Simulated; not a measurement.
# MoS2 (P6_3/mmc): notebook, part 2 of 2

## Step 5: Band structure, PBE

Input file input.yaml:

```yaml
crystal:
  lattice:
    - [3.169, 0.0, 0.0]
    - [-1.5845, 2.7444345046, 0.0]
    - [0.0, 0.0, 12.324]
  atoms:
    - { symbol: Mo, position: [0.6666666667, 0.3333333333, 0.75] }
    - { symbol: Mo, position: [0.3333333333, 0.6666666667, 0.25] }
    - { symbol: S, position: [0.6666666667, 0.3333333333, 0.377] }
    - { symbol: S, position: [0.3333333333, 0.6666666667, 0.877] }
    - { symbol: S, position: [0.6666666667, 0.3333333333, 0.123] }
    - { symbol: S, position: [0.3333333333, 0.6666666667, 0.623] }
kpoints:
  mp_grid: { grid: [10, 10, 3] }
  band_path:
    path:
      - [0.0, 0.0, 0.0]
      - [0.5, 0.0, 0.0]
      - [0.3333333333, 0.3333333333, 0.0]
      - [0.0, 0.0, 0.0]
      - [0.0, 0.0, 0.5]
      - [0.5, 0.0, 0.5]
      - [0.3333333333, 0.3333333333, 0.5]
      - [0.0, 0.0, 0.5]
    npoints: 6
scf:
  occupations: { method: fermi_dirac, width: 0.05 }
hamiltonian:
  xc: pbe
  pseudopotentials: { kind: all_electron, lapw: { basis_error: 0.002 } }
output:
  forces: true
  stress: true
  eigenvalues: true
```

Potentials or basis: all-electron LAPW, scalar-relativistic.

Launch:

```sh
dft run input.yaml --threads 4 --pin off --max-ram 12288MiB --backend cpu --events-out ev --progress --plain --runs-dir out
```

Log:

```text
Warning: RAYON_NUM_THREADS=4 ignored (pool sized by the plan → 4); use --threads N
LAPW: plane waves up to 7.949 Å⁻¹, error target 2.0e-3 eV per atom; small_component_spin mean_spin; S in spheres of 1.063 Å, 14 of its electrons in bands, Dirac shells []; Mo in spheres of 1.345 Å, 30 of its electrons in bands, Dirac shells [] (how accurate: hamiltonian.pseudopotentials.lapw.basis_error, Limitations)
Engine: dft, x86_64-unknown-linux-gnu
Pseudopotentials: kind: all_electron
Pseudopotential: Mo, LAPW, valence charge 30, lapw/all_electron/scalar/gaussian/Mo, Koelling and Harmon's equation, gaussian nucleus
Pseudopotential: S, LAPW, valence charge 14, lapw/all_electron/scalar/gaussian/S, Koelling and Harmon's equation, gaussian nucleus
Functional definition: PBE
  parameter kappa = 0.804
  parameter beta = 0.06672455060314922
  exchange = pbe_x(kappa = kappa, mu = beta*pi^2/3)
  correlation = pbe_c(beta = beta)
Crystal: 6 atoms, lattice volume = 107.183 Å³
[... 42 lines left out ...]
  Basis errors (estimates in eV, not in F): energy 9.1e-4 per atom: plane waves 8.2e-4 (4.8e-4 summed), levels above the bands 1.5e-63, relativity 5.1e-8, radial functions 8.6e-5, core shells 2.5e-7; eigenvalues (radial functions only) 2.4e-6; not estimated: angular momenta, meshes, grids; target (lapw.basis_error) 2.0e-3; muffin-tin radii S 1.063 Å, Mo 1.345 Å
--- Forces (eV/Å), atoms counted from 1 ---
  atom   1  Mo     0.00000000     0.00000000     0.00000000
  atom   2  Mo     0.00000000    -0.00000000     0.00000000
  atom   3  S      0.00000000     0.00000000    -0.06431003
  atom   4  S     -0.00000000    -0.00000000    -0.06431003
  atom   5  S      0.00000000     0.00000000     0.06431003
  atom   6  S     -0.00000000    -0.00000000     0.06431003
  max |Σ_I F_I| component: 1.33e-17 eV/Å
--- Stress (GPa, compression-positive) ---
        1.875066      -0.000000      -0.000000
       -0.000000       1.875066      -0.000000
       -0.000000      -0.000000       2.285043
  P = ⅓ Tr σ = 2.0117 GPa (20.117 kbar)
--- Band table (eV; the first three rows and the last of 28) ---
  k-point 0: bands = ["-364.1690", "-364.1690", "-364.1498", "-364.1498", "-364.1498", "-364.1498", "-206.0500", "-206.0500", "-206.0500", "-206.0500", "-206.0379", "-206.0379", "-206.0288", "-206.0288", "-206.0288", "-206.0288", "-193.7189", "-193.7189", "-193.7189", "-193.7189", "-138.5116", "-138.5116", "-138.5116", "-138.5116", "-138.5116", "-138.5116", "-138.5116", "-138.5116", "-138.4635", "-138.4635", "-138.4635", "-138.4635", "-49.3021", "-49.3021", "-23.4463", "-23.4462", "-23.2250", "-23.2250", "-23.2250", "-23.2250", "-2.7377", "-2.4674", "-1.5276", "-1.0846", "5.3548", "6.3879", "8.7292", "8.9451", "8.9451", "8.9583", "8.9583", "10.0396", "10.0396", "10.0862", "10.0862", "11.0281", "11.0683", "12.2126", "14.3123", "14.3123", "14.3403", "14.3403", "14.4781", "14.4781", "14.6503", "14.6503", "17.7501", "17.8793", "20.2805", "20.8002"]
  k-point 1: bands = ["-364.1690", "-364.1690", "-364.1498", "-364.1498", "-364.1498", "-364.1498", "-206.0500", "-206.0500", "-206.0500", "-206.0500", "-206.0379", "-206.0379", "-206.0288", "-206.0288", "-206.0288", "-206.0288", "-193.7189", "-193.7189", "-193.7189", "-193.7189", "-138.5116", "-138.5116", "-138.5116", "-138.5116", "-138.5116", "-138.5116", "-138.5116", "-138.5116", "-138.4635", "-138.4635", "-138.4635", "-138.4635", "-49.3021", "-49.3021", "-23.4463", "-23.4463", "-23.2250", "-23.2250", "-23.2250", "-23.2250", "-2.6837", "-2.5526", "-1.4012", "-1.1839", "5.5610", "6.0564", "8.9483", "8.9483", "8.9549", "8.9549", "9.2064", "10.0512", "10.0512", "10.0746", "10.0746", "10.1377", "11.7230", "12.0980", "14.3138", "14.3138", "14.3252", "14.3252", "14.5290", "14.5290", "14.6124", "14.6124", "17.7879", "17.8521", "20.4031", "20.6678"]
  k-point 2: bands = ["-364.1690", "-364.1690", "-364.1498", "-364.1498", "-364.1498", "-364.1498", "-206.0500", "-206.0500", "-206.0500", "-206.0500", "-206.0379", "-206.0379", "-206.0288", "-206.0288", "-206.0288", "-206.0288", "-193.7189", "-193.7189", "-193.7189", "-193.7189", "-138.5116", "-138.5116", "-138.5116", "-138.5116", "-138.5116", "-138.5116", "-138.5116", "-138.5116", "-138.4635", "-138.4635", "-138.4635", "-138.4635", "-49.2984", "-49.2984", "-23.4389", "-23.4388", "-23.2630", "-23.2630", "-23.2336", "-23.2336", "-2.5873", "-2.3195", "-1.4559", "-1.0316", "5.5260", "6.5536", "8.4419", "8.6134", "8.6399", "9.0959", "9.1171", "9.5204", "9.8040", "9.8573", "10.1839", "11.0777", "11.1824", "11.9195", "14.1549", "14.1840", "14.2309", "14.3000", "14.3619", "14.5011", "14.5401", "14.6162", "18.4316", "18.5505", "20.7627", "20.8635"]
  k-point 27: bands = ["-364.1690", "-364.1690", "-364.1498", "-364.1498", "-364.1498", "-364.1498", "-206.0500", "-206.0500", "-206.0500", "-206.0500", "-206.0379", "-206.0379", "-206.0288", "-206.0288", "-206.0288", "-206.0288", "-193.7189", "-193.7189", "-193.7189", "-193.7189", "-138.5116", "-138.5116", "-138.5116", "-138.5116", "-138.5116", "-138.5116", "-138.5116", "-138.5116", "-138.4635", "-138.4635", "-138.4635", "-138.4635", "-49.2583", "-49.2583", "-23.5331", "-23.5331", "-23.4477", "-23.4477", "-23.3592", "-23.3592", "-0.4802", "-0.4581", "-0.3922", "-0.3706", "6.1263", "6.2023", "6.6070", "6.6850", "7.6280", "7.6922", "7.8636", "7.9646", "8.5651", "8.7387", "9.3890", "9.5853", "11.3685", "11.4457", "13.3796", "13.4158", "14.3169", "14.7327", "14.9702", "15.0110", "16.2577", "16.4423", "18.5418", "18.9885", "19.5657", "19.8312"]
```

bands.tsv:

```text
[... 57 lines left out ...]
```

Wall time 18 s (4 threads of Intel Xeon Platinum 8259CL at 2.50GHz (Skylake/Cascade Lake), shared host); peak memory 0.69 GiB.

What came out:

* Free energy: -263811.6405 eV
* Pressure: 2.0 GPa
* Largest force: 0.064 eV/Å
* Band gap on the k mesh: 0.93 eV, indirect (least direct gap 1.87 eV)
* Band gap along the path: 0.89 eV, indirect (least direct gap 1.66 eV)

Forces in eV/Å, atoms in the order of the input:
```
Mo   0.000  0.000  0.000
Mo   0.000  0.000  0.000
S    0.000  0.000 -0.064
S    0.000  0.000 -0.064
S    0.000  0.000  0.064
S    0.000  0.000  0.064
```

Stress tensor (GPa, compression positive):
```
1.88 0.00 0.00
0.00 1.88 0.00
0.00 0.00 2.29
```

Levels at the corners of the path, in eV from the valence-band top:
```csv
point,band 56,band 57,band 58,band 59,band 60,band 61
Γ,-1.18,-1.14,0.00,2.10,2.10,2.13
M,-1.53,-1.40,-1.27,1.60,1.65,2.00
K,-2.70,-0.77,-0.60,1.05,1.05,1.84
Γ,-1.18,-1.14,0.00,2.10,2.10,2.13
A,-2.15,-0.27,-0.27,2.11,2.11,2.11
L,-1.63,-1.33,-1.33,1.62,1.62,2.14
H,-2.87,-0.69,-0.69,1.05,1.05,2.30
A,-2.15,-0.27,-0.27,2.11,2.11,2.11
```

Caveat: this functional lacks dispersion, which binds the layers, so the pressure and a relaxed spacing across them are unreliable.

## Step 6: Summary

| level | gap on the mesh (eV) | pressure (GPa) | largest force (eV/Å) |
| --- | --- | --- | --- |
| PBEsol | 0.88 | -2.9 | 0.31 |
| LDA | 0.85 | -5.6 | 0.48 |
| r2SCAN | 1.03 | 0.8 | 0.24 |
| PBE | 0.93 | 2.0 | 0.06 |

Alike in all rows: task band structure; potentials or basis all-electron LAPW, scalar-relativistic; no spin polarisation; cell as given; k mesh 10 × 10 × 3; cutoff (eV) 241; smearing fermi-dirac 0.05 eV; basis error allowed 0.002 eV/atom.

On the cell as given the gap runs from 0.81 eV (LDA) to 0.99 eV (r2SCAN). The pressure there spans -5.6 GPa (LDA) to 2.0 GPa (PBE); a positive pressure means that this level wants a larger cell, a negative one a smaller.

Caveats: this functional lacks dispersion, which binds the layers, so the pressure and a relaxed spacing across them are unreliable (some runs).

Compare energies only between runs with the same functional and basis.

## Step 7: Comparison with measurements

Step 2. Against the measured gap of MoS2, 1.3 eV (indirect; 300 K; “Multiwavelength excitation Raman Scattering Analysis of bulk and 2 dimensional MoS2: Vibrational properties of atomically thin MoS2 layers”, 2015, arxiv:1506.03228), the calculated 0.84 eV is off by -0.46 eV. Spin-orbit coupling on Mo is left out. The value is that of PBEsol, without temperature or zero-point motion. Semilocal functionals fall short of measured gaps as a rule.

Step 3. A measured gap of MoS2 is 1.3 eV (indirect; 300 K; “Multiwavelength excitation Raman Scattering Analysis of bulk and 2 dimensional MoS2: Vibrational properties of atomically thin MoS2 layers”, 2015, arxiv:1506.03228); the calculated 0.81 eV misses it by -0.49 eV. Spin-orbit coupling on Mo is left out. The value is that of LDA, without temperature or zero-point motion. Semilocal functionals fall short of measured gaps as a rule.

Step 4. A measured gap of MoS2 is 1.3 eV (indirect; 300 K; “Multiwavelength excitation Raman Scattering Analysis of bulk and 2 dimensional MoS2: Vibrational properties of atomically thin MoS2 layers”, 2015, arxiv:1506.03228); the calculated 0.99 eV misses it by -0.31 eV. Spin-orbit coupling on Mo is left out. The value is that of r2SCAN, without temperature or zero-point motion.

Step 5. Measured gap of MoS2: 1.3 eV (indirect; 300 K; “Multiwavelength excitation Raman Scattering Analysis of bulk and 2 dimensional MoS2: Vibrational properties of atomically thin MoS2 layers”, 2015, arxiv:1506.03228). This calculation gives 0.89 eV (-0.41 eV). Spin-orbit coupling on Mo is left out. The value is that of PBE, without temperature or zero-point motion. Semilocal functionals fall short of measured gaps as a rule.
